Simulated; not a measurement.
A relaxation computed with an electronic-structure code, from input to last step.

```yaml
crystal:
  lattice:
    - [3.1796334462, 0.0, 0.0]
    - [0.0, 3.6555784033, 0.0]
    - [0.0, 0.0, 8.1643560801]
  atoms:
    - { symbol: Al, position: [0.0, 0.5, 0.1016488624] }
    - { symbol: Al, position: [0.5, 0.0, 0.8983511376] }
    - { symbol: Cl, position: [0.5, 0.5, 0.3087813146] }
    - { symbol: Cl, position: [0.0, 0.0, 0.6912186854] }
    - { symbol: O, position: [0.5, 0.5, 0.9524621549] }
    - { symbol: O, position: [0.0, 0.0, 0.0475378451] }
basis:
  ecutwfc: 500
kpoints:
  mp_grid: { grid: [8, 6, 4] }
hamiltonian:
  xc: r2scan
scf:
  occupations: { method: gaussian, width: 0.02 }
output:
  forces: true
  stress: true
  eigenvalues: true
relax:
  adjacent_minimum: "off"
  f_tol: 0.01
  max_steps: 30
  cell: { stress_tol: 0.1, fix: [volume] }
```

```bash
dft run input.yaml --threads 1 --pin off --max-ram 2560MiB --backend cpu --events-out ev --progress --plain --runs-dir out
```

Theory: DFT r2SCAN, scalar-relativistic, plane waves, PAW.

The volume is held at 1.03 times that of the relaxed cell.

Of 5 frames 4 are shown, positions in Å and forces in eV/Å; the SCF threshold varies from step to step. Steps run on the plane waves of an earlier cell, with a Pulay correction in the pressure. The basis is chosen afresh for the last frame, the zero of the energies, and at times for earlier ones too; energy and pressure step there, also at an unchanged geometry.

```xyz
6
Lattice="3.1796 0.0000 0.0000 0.0000 3.6556 0.0000 0.0000 0.0000 8.1644" Properties=species:S:1:pos:R:3:forces:R:3 pbc="T T T" step=1 free_energy_over_end_meV_per_atom=4.35 pressure_GPa=-3.31
Al    0.0000    1.8278    0.8299    0.0000    0.0000   -0.0827
Al    1.5898    0.0000    7.3345    0.0000    0.0000    0.0827
Cl    1.5898    1.8278    2.5210    0.0000    0.0000   -0.2847
Cl    0.0000    0.0000    5.6434    0.0000    0.0000    0.2847
O     1.5898    1.8278    7.7762    0.0000    0.0000    0.1340
O     0.0000    0.0000    0.3881    0.0000    0.0000   -0.1340
6
Lattice="3.1681 0.0000 0.0000 0.0000 3.6410 0.0000 0.0000 0.0000 8.2271" Properties=species:S:1:pos:R:3:forces:R:3 pbc="T T T" step=2 free_energy_over_end_meV_per_atom=1.03 pressure_GPa=-1.72
Al    0.0000    1.8205    0.8255    0.0000    0.0000   -0.1060
Al    1.5840    0.0000    7.4015    0.0000    0.0000    0.1060
Cl    1.5840    1.8205    2.5016    0.0000    0.0000   -0.0626
Cl    0.0000    0.0000    5.7254    0.0000    0.0000    0.0626
O     1.5840    1.8205    7.8420    0.0000    0.0000    0.0488
O     0.0000    0.0000    0.3850    0.0000    0.0000   -0.0488
6
Lattice="3.1451 0.0000 0.0000 0.0000 3.6234 0.0000 0.0000 0.0000 8.3272" Properties=species:S:1:pos:R:3:forces:R:3 pbc="T T T" step=3 free_energy_over_end_meV_per_atom=0.03 pressure_GPa=-0.21
Al    0.0000    1.8117    0.8231    0.0000    0.0000   -0.0164
Al    1.5725    0.0000    7.5042    0.0000    0.0000    0.0164
Cl    1.5725    1.8117    2.5000    0.0000    0.0000   -0.0037
Cl    0.0000    0.0000    5.8272    0.0000    0.0000    0.0037
O     1.5725    1.8117    7.9426    0.0000    0.0000    0.0098
O     0.0000    0.0000    0.3847    0.0000    0.0000   -0.0098
6
Lattice="3.1513 0.0000 0.0000 0.0000 3.6232 0.0000 0.0000 0.0000 8.3112" Properties=species:S:1:pos:R:3:forces:R:3 pbc="T T T" step=5 free_energy_over_end_meV_per_atom=0.00 pressure_GPa=-0.28
Al    0.0000    1.8116    0.8214    0.0000    0.0000   -0.0025
Al    1.5757    0.0000    7.4897    0.0000    0.0000    0.0025
Cl    1.5757    1.8116    2.4967    0.0000    0.0000    0.0094
Cl    0.0000    0.0000    5.8145    0.0000    0.0000   -0.0094
O     1.5757    1.8116    7.9279    0.0000    0.0000   -0.0021
O     0.0000    0.0000    0.3833    0.0000    0.0000    0.0021
```

The run took 87 s on 1 thread of Arm Neoverse V1 (shared host), peak memory 0.58 GiB.

The cell holds layers, and r2SCAN describes their binding at middle range but leaves out its long-range dispersion part.